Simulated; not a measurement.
Crystal: CrN.

```
Cr N
1.0
     2.67179    0.00000    0.00000
    -1.33589    2.31383    0.00000
     0.00000    0.00000    2.57894
Cr N
1 1
Direct
  0.66667 0.33333 0.50000
  0.33333 0.66667 0.00000
```

The cell comes from a database or a generator and needn't be the stable form of this composition.

Below is the output of the program for this cell. Logs are shortened: lines on timing, memory, paths and dates and some standing lists are left out, and cuts for length are marked.

```text
Warning: output.stress: scf.convergence.dr2_threshold = 1e-7 eV (the SCF's general default) is looser than the 2e-10 eV advised for a printed stress (1e-10 eV for each atom of the cell: 2). What an SCF threshold leaves in a stress goes as its square root, and in the free energy as the threshold itself, and one threshold admits the most on a small cell: of the crystals measured, under no hybrid functional and no lock of the moments, on runs that ended without the residual-converged pass, on stresses that held no estimate of that error, the worst erred by over 100 MPa in a component at 1e-7 eV an atom and by under 5 at 1e-10. Set scf.convergence.dr2_threshold to 2e-10 eV or tighter. The threshold is an SCF's pass mark: one that does not reach it within its budget of iterations ends unconverged, or closes short of it on a stop that the run arms, and scf.convergence.dr2_threshold's page says what that costs each kind of run
Warning: RAYON_NUM_THREADS=2 ignored (pool sized by the plan → 2); use --threads N
Engine: dft, x86_64-unknown-linux-gnu
Pseudopotentials: kind: paw
Pseudopotential: Cr, paw, valence charge 14, recommended cutoff 420 eV (normal), Cr.paw
Pseudopotential: N, paw, valence charge 5, recommended cutoff 420 eV (normal), N.paw
Functional definition: PBEsol
  exchange = pbesol_x
  correlation = pbesol_c
Crystal: 2 atoms, lattice volume = 15.943 Å³
Basis set: ecut = 420 eV, 315 PW (Γ), exchange–correlation on 36×36×36 points (8 copies of the dense FFT grid, shifted against one another)
Bands: 15, of which v1, the nominal top of the filled ones, is band 10 counted from 1 (9 counted from 0)
Symmetry: 12 space group operations
Space group: P-6m2 (ITA 187), of the structure as read, at distance tolerance 2.5e-5 Å
Magnetic group: BNS 187.209 (UNI 1439), of the structure as read, at distance tolerance 2.5e-5 Å
k-points: 70 of 900 (time reversal used)
Non-local potential: Cr, projectors of the file, l = 0: 3, l = 1: 2, l = 2: 3, l = 3: 1
Non-local potential: N, projectors of the file, l = 0: 2, l = 1: 2, l = 2: 1
PAW form: soft (Blöchl's): semilocal exchange-correlation on the pseudo side does not see the compensation charge
PAW frozen core: Cr, regenerated for the run's functional, and the local potential with it (the file was generated under x = pbe(κ = 0.804, μ = 0.2195149727645171), c = pbe(β = 0.06672455060314922))
PAW frozen core: N, regenerated for the run's functional, and the local potential with it (the file was generated under x = pbe(κ = 0.804, μ = 0.2195149727645171), c = pbe(β = 0.06672455060314922))
PAW one-centre angular grid: Cr, 590 points (default); XC on 64 Gauss nodes
PAW one-centre angular grid: N, 110 points (default); XC on 64 Gauss nodes
[... 18 lines left out ...]
SCF converged after 11 iterations
Stability checked in part: among states of this total moment the steps that led to this state did not find it unstable. No probe was made; neither looks for a lower state of another moment (fixed_total_moment; see scf.lower_state_search)
Magnetization: 2.2000 μB (10.6000 up, 8.4000 down)
Absolute magnetization: 2.3299 μB (∫|ρ↑−ρ↓|, with the PAW one-centre terms)
Spin contamination: 0.0265 ħ² per cell (⟨S²⟩ above its minimum at these occupations)
Per-site moments (μB) at R_I (Å): [(1.8321086314515713, 0.8293421398039329), (-0.054397128236771244, 0.8293421398039329)]
Free energy (F): -3728.013540 eV
Harris-Foulkes:  -3728.013540 eV  (|F-HF|=1.96e-8)
Internal energy: -3727.992320 eV  (E = F + TS)
E sigma→0 (E₀):  -3728.002930 eV
Entropy (-TS):   -0.021219 eV (-10.610 meV/atom)
Fermi energy:    19.349003 (↑ 20.150798, ↓ 18.547208) eV
--- Per-component energies (eV) ---
  E_band       = -103.171518
  E_kinetic    = 478.487546
  E_local      = -1311.955928  (includes V_loc(G=0)·N_el)
  E_nonlocal   = 129.039487
  E_hartree    = 558.488904
  E_xc         = -199.712863
  E_vxc        = -255.749452  (∫ρ·V_xc dr)
  E_paw        = -1291.334933  (= ΣΔE_a)
  E_vpaw       = -259.965914  (= ΣTr[D̂ρ^β])
  E_aug_tail   = 0.000475  (compensation charges beyond the density's cutoff)
  E_ewald      = -2091.193108
  E_core_change = 0.188098  (= ΣΔE_core)
  E_smearing   = -0.021219  (= −TS)
  E_closure    = 0.000000  (closes the sum)
  Σ components = -3728.013540   (vs F -3728.013540, Δ=0.00e0)
--- Forces (eV/Å), atoms counted from 1 ---
  atom   1  Cr     0.00000000     0.00000000    -0.00000000
  atom   2  N     -0.00000000     0.00000000    -0.00000000
  max |Σ_I F_I| component: 3.15e-16 eV/Å
--- Stress (GPa, compression-positive) ---
       33.674747      -0.000000       0.000000
        0.000000      33.674747      -0.000000
        0.000000      -0.000000      14.708997
  P = ⅓ Tr σ = 27.3528 GPa (273.528 kbar)
--- Band table (eV; the first three rows and the last of 140) ---
  k-point 0 ↑: bands = ["-53.4348", "-24.7134", "-24.7134", "-24.6346", "0.9919", "14.6794", "14.6794", "14.9380", "17.2367", "19.4147", "19.4147", "21.7515", "21.7515", "25.1932", "34.7454"]
  k-point 1 ↑: bands = ["-53.4276", "-24.7081", "-24.7081", "-24.6965", "1.2221", "14.3257", "14.7982", "14.7982", "17.4849", "19.0110", "19.0110", "21.8879", "21.8879", "25.5599", "35.1351"]
  k-point 2 ↑: bands = ["-53.4095", "-24.8512", "-24.6945", "-24.6945", "1.8628", "12.8329", "15.1168", "15.1168", "18.2080", "18.2463", "18.2463", "21.9295", "21.9295", "26.4525", "35.1349"]
  k-point 69 ↓: bands = ["-51.0492", "-23.0384", "-22.7566", "-22.6498", "4.4490", "11.6366", "12.5579", "14.9941", "19.2158", "22.2707", "22.5590", "23.5956", "24.9386", "28.8551", "32.5700"]
```

Write the input and the command behind it.

Single point with PBEsol, collinear spin, ferromagnetic start. The files as run (others can give the same):

input.yaml
```yaml
crystal:
  lattice:
    - [2.6717856673, 0.0, 0.0]
    - [-1.3358928337, 2.3138342614, 0.0]
    - [0.0, 0.0, 2.57894308]
  atoms:
    - { symbol: Cr, position: [0.6666666667, 0.3333333333, 0.5], spin: 2.2 }
    - { symbol: "N", position: [0.3333333333, 0.6666666667, 0.0] }
hamiltonian:
  xc: pbesol
  pseudopotentials: { kind: paw }
magnetization:
  spin_polarized: true
  initial_magnetization: 2.2
  spin_locking: { lock_magnetization: hard }
kpoints:
  mp_grid: { grid: [10, 10, 9] }
scf:
  occupations: { method: fermi_dirac, width: 0.05 }
  lower_state_search: "off"
output:
  forces: true
  stress: true
  eigenvalues: true
```

Potentials or basis: built-in PAW.
Command:
```bash
$ dft run input.yaml --threads 2 --pin off --max-ram 5632MiB --backend cpu --events-out ev --progress --plain --runs-dir out
```

Caveat: the pressure holds a Pulay correction of +0.7 GPa for the finite cutoff; the total moment is fixed, so each spin has its own Fermi level; a cell with one magnetic atom can't hold antiferromagnetic order, which such compounds often take; the PAW data sets come from PBE, with cores solved anew for the run's functional, which leaves a small shift of forces and pressure; the thresholds are loose for stress.

The PBEsol single point behind this (2 atoms in its input) took 2 s (wall time) on 2 threads of Intel Xeon Platinum 8375C (Ice Lake), with a peak memory of 0.35 GiB. The host was shared, so the time is rough. The program was a development build.
